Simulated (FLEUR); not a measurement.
# InTe: equation of state with RPBE

The system is InTe.

```
Te In
1.0
     0.00000    3.08000    3.08000
     3.08000    0.00000    3.08000
     3.08000    3.08000    0.00000
Te In
1 1
Direct
  0.50000 0.50000 0.50000
  0.00000 0.00000 0.00000
```

| Item | Value |
| --- | --- |
| Program | FLEUR MaX-R8.1 (later development tree) |
| Task | equation of state |
| Functional | RPBE |
| Potentials or basis | all-electron |
| Basis | FLAPW |
| Kmax | 4.1 1/bohr |
| k mesh | 8 × 8 × 8 |
| Occupations | fermi-dirac, width 0.05 eV |
| Spin | no spin polarisation |

| Quantity | Value |
| --- | --- |
| Equilibrium volume | 32.46 Å³/atom (rough: see the caveat) |
| Bulk modulus | 34 GPa (rough) |

Energy against volume, from the lowest point:
```tsv
volume (Å³/atom)	energy (meV/atom)
27.465	106.24
28.049	77.38
29.218	34.51
30.387	8.07
30.971	0.00
```

Caveat: the minimum lies near or beyond the end of the volumes run. The run has no spin-orbit coupling, so splittings on Te are missing.
